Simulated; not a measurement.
Cu₃Sn: do energies and stresses tell the same story?

Theory: DFT r2SCAN, scalar-relativistic, plane waves, PAW.

Cutoff 500 eV; k points 12×12×12 on the computed 4-atom cell (Γ-centred); Gaussian smearing, width 0.10 eV; no spin polarisation.

Relaxed cell: Fm-3m, a = 6.081 Å, b = 6.081 Å, c = 6.081 Å, α = 90.00°, β = 90.00°, γ = 90.00°, 4 atoms in the primitive cell. Whether it is the stable form of this composition wasn't checked.

Energies at zero smearing and pressures from the stress tensor, at volumes with shape and atoms relaxed:
```json
{"V (Å³/atom)": "13.212", "E − E(first) (meV/atom)": "0.00", "P (GPa)": "9.11"}
{"V (Å³/atom)": "13.634", "E − E(first) (meV/atom)": "-17.10", "P (GPa)": "4.11"}
{"V (Å³/atom)": "14.056", "E − E(first) (meV/atom)": "-22.17", "P (GPa)": "-0.05"}
{"V (Å³/atom)": "14.477", "E − E(first) (meV/atom)": "-17.26", "P (GPa)": "-3.49"}
{"V (Å³/atom)": "14.899", "E − E(first) (meV/atom)": "-4.11", "P (GPa)": "-6.34"}
```

Check P = −dE/dV between neighbouring volumes, and get the bulk modulus from the pressures alone.

With 1 eV/Å³ = 160.2 GPa:
| middle V (Å³/atom) | −ΔE/ΔV (GPa) | mean P (GPa) |
| --- | --- | --- |
| 13.423 | 6.497 | 6.607 |
| 13.845 | 1.926 | 2.030 |
| 14.266 | -1.866 | -1.769 |
| 14.688 | -4.996 | -4.915 |

The two differ by 0.11 GPa at most. The mean of two end pressures misses the average over a step by about ΔV² P″/12, up to 0.08 GPa here; with that taken off 0.04 GPa remains. The stress is the derivative of the free energy, not of the energy at zero smearing, and with free energies 0.00 GPa remains. Around V = 14.056 Å³/atom, the two neighbours give B = −V ΔP/ΔV = 14.056 × 7.60 / 0.843 = 126.6 GPa, against B0 = 126.3 GPa from the Birch–Murnaghan fit of the energies.

Cost: 6 runs of about 4.5 core-minutes in all, on Intel Xeon Platinum 8259CL (Skylake/Cascade Lake) (shared hosts).

Energies and stresses describe the same equation of state: the bulk moduli, 126.6 GPa from the pressures and 126.3 GPa from the energy fit, are practically equal. The mean pressure lies above the energy slope in every interval. Part of this is the convex shape of P(V). The rest fits a smearing term that grows in magnitude with volume, probably because the bands narrow on expansion and the density of states at the Fermi level rises.

The pressure changes faster on compression than on expansion, so the crystal stiffens as it shrinks. Overlap repulsion between the filled Cu 3d shells and other ion cores, together with the kinetic energy of the sp electrons, rises steeply at short distances, whereas the metallic cohesion varies more gently.

The agreement shows that the derivatives are consistent, not that the functional gives the right stiffness. The familiar low-temperature Cu₃Sn intermetallic is an orthorhombic, close-packed superstructure, so the modulus of this cubic cell shouldn't be carried over to it without a separate calculation.
